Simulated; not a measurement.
## Ni3Pt under changes of volume

One of the cells (11.904 Å³/atom); the others are scaled copies at fixed shape and fractional positions:

```
CELL_PARAMETERS angstrom
3.62457 0.00000 0.00000
0.00000 3.62457 0.00000
0.00000 0.00000 3.62457
ATOMIC_POSITIONS crystal
Pt 0.00000 0.00000 0.00000
Ni 0.50000 0.50000 0.00000
Ni 0.00000 0.50000 0.50000
Ni 0.50000 0.00000 0.50000
```

The cell comes from a database or a generator and needn't be the stable form of this composition.

```yaml
Program: an electronic-structure code
Functional: LDA
Potentials_or_basis: built-in PAW
Cutoff: "420 eV (not typed: the program's choice for these potentials)"
k_mesh: 7 × 7 × 7
Occupations: fermi-dirac, width 0.05 eV
Spin: collinear spin, ferromagnetic start
Starting_moments: "[0.0, 1.0, 1.0, 1.0] μB"
```

```csv
volume (Å³/atom),energy over the lowest point (meV/atom),pressure (GPa),moment (μB per cell)
11.190,0.00,2.7,1.86
11.428,0.09,-2.8,1.92
11.666,8.01,-7.7,1.96
11.904,22.85,-12.0,2.00
12.143,43.77,-15.8,2.03
12.381,70.05,-19.2,2.06
12.619,?,?,?
```

What does the run at 12.619 Å³/atom give?

Energy over the lowest point 101.01 meV/atom; pressure -22.1 GPa; moment 2.11 μB per cell.

Worked out: A Birch-Murnaghan fit of order 3 (a polynomial in V^(-2/3)) to the other rows has its minimum at 11.30 Å³/atom with B0 = V·E''(V) = 266 GPa and B' = 5.0. It gives 100.99 meV/atom at 12.619 Å³/atom, against the run's 101.01, and -dE/dV = -22.3 GPa, against -22.1. A parabola through the other rows of the moment, of slope 0.0643 μB per Å³/atom there, extrapolates to 2.08 μB, against the run's 2.11.

Energies are extrapolated to zero smearing.

Caveats: the PAW data sets come from PBE, with cores solved anew for the run's functional, which leaves a small shift of forces and pressure.

Cost: 7 timed runs behind this (LDA single point; inputs of 4 atoms) needed 3 to 3.7 s of wall time each (median 3.3 s), on 2 threads of Intel Xeon 6975P-C (Granite Rapids). Launch command: `dft run input.yaml --threads 2 --pin off --max-ram 5632MiB --backend cpu --events-out ev --progress --plain --runs-dir out`. The hosts were shared, and the program was a development build.
